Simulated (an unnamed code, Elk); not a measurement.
# Density of states of CuPt

```cif
data_structure
_symmetry_space_group_name_H-M 'R-3m:H'
_symmetry_Int_Tables_number 166
_cell_length_a 2.7246
_cell_length_b 2.7246
_cell_length_c 12.7334
_cell_angle_alpha 90.000
_cell_angle_beta 90.000
_cell_angle_gamma 120.000
_cell_volume 81.86
loop_
_atom_site_label
_atom_site_type_symbol
_atom_site_symmetry_multiplicity
_atom_site_Wyckoff_symbol
_atom_site_fract_x
_atom_site_fract_y
_atom_site_fract_z
_atom_site_occupancy
Cu1 Cu 3 a 0.00000 0.00000 0.00000 1
Pt1 Pt 3 b 0.66667 0.33333 0.83333 1
```

The runs use the primitive cell with vectors (1.362, 0.787, 4.244), (-1.362, 0.787, 4.244), (0.000, -1.573, 4.244) Å, to which the k mesh refers.

The cell is the one relaxed in the Materials Project (mp-644311), not relaxed further here; entries there can be hypothetical.

Spin polarisation is left out, and whether a magnetic state lies lower isn't shown here.

No spin–orbit coupling, which matters for the heavy atoms here.

Computed with DFT, PBE, all-electron APW+lo, Dirac cores, scalar-relativistic bands (Elk 11.2.3 with local patches).

Settings: a Γ-centred 14×14×14 k mesh, Fermi–Dirac smearing of 0.0816 eV, R·Kmax = 8 on the mean sphere radius, lmax = 10, no spin polarisation; the unnamed code's LAPW agrees with Elk's plain run of this crystal in finding no gap (where the two part, Elk's levels and gaps are left out).

States per eV and cell, averaged over 0.4 eV, from -9.8 to 6.6 eV, with energies (bin centres) from the Fermi level; empty bins are left out. The partial columns, the largest 3 alone, are parts inside the muffin-tin spheres by angular momentum, or the part between the spheres (interstitial), summed over atoms of an element.

```
E (eV)  total  Cu d  Pt d  interstitial
  -9.7   0.02  0.00  0.00          0.01
  -9.3   0.08  0.00  0.00          0.04
  -8.9   0.13  0.00  0.00          0.07
  -8.5   0.18  0.00  0.00          0.09
  -8.1   0.23  0.00  0.01          0.12
  -7.7   0.26  0.00  0.01          0.13
  -7.4   0.31  0.01  0.03          0.15
  -7.0   0.46  0.01  0.10          0.20
  -6.6   1.01  0.04  0.39          0.36
  -6.2   1.32  0.06  0.55          0.46
  -5.8   1.89  0.14  0.85          0.63
  -5.4   2.25  0.18  1.18          0.67
  -5.0   1.88  0.18  1.06          0.51
  -4.7   2.21  0.49  1.00          0.55
  -4.3   2.76  0.66  1.29          0.63
  -3.9   2.96  0.69  1.48          0.62
  -3.5   2.86  0.87  1.27          0.56
  -3.1   3.78  1.86  1.17          0.59
  -2.7   5.03  3.10  1.07          0.68
  -2.3   4.89  3.36  0.85          0.54
  -2.0   5.04  3.52  0.98          0.43
  -1.6   4.68  3.11  1.17          0.32
  -1.2   3.89  2.31  1.27          0.23
  -0.8   3.36  1.54  1.54          0.21
  -0.4   2.27  0.81  1.23          0.15
   0.0   1.03  0.25  0.62          0.11
   0.4   0.75  0.12  0.46          0.11
   0.7   0.75  0.11  0.41          0.14
   1.1   0.70  0.10  0.33          0.16
   1.5   0.64  0.09  0.27          0.17
   1.9   0.60  0.08  0.22          0.18
   2.3   0.57  0.07  0.18          0.18
   2.7   0.53  0.07  0.15          0.18
   3.1   0.48  0.06  0.12          0.17
   3.4   0.44  0.05  0.11          0.16
   3.8   0.46  0.05  0.12          0.17
   4.2   0.51  0.05  0.11          0.19
   4.6   0.47  0.05  0.08          0.18
   5.0   0.34  0.04  0.06          0.13
   5.4   0.54  0.05  0.11          0.19
   5.8   0.59  0.06  0.11          0.21
   6.1   0.56  0.05  0.10          0.20
   6.5   0.57  0.05  0.09          0.22
```

Q: Which of the resolved shells contributes most within 0.3 eV of the Fermi level?

A: Pt d, with 60 % of all states there; Cu d follows with 22 %.

Q: Where is the centre of the filled Cu d states between -15 eV and the top of the filled states?

A: -2.27 eV from the Fermi level.

Wall time of the runs with 2 atoms in the input: unnamed code, 1.9 min on one thread of Intel Xeon 6975P-C (Granite Rapids). The unnamed code was a development build.
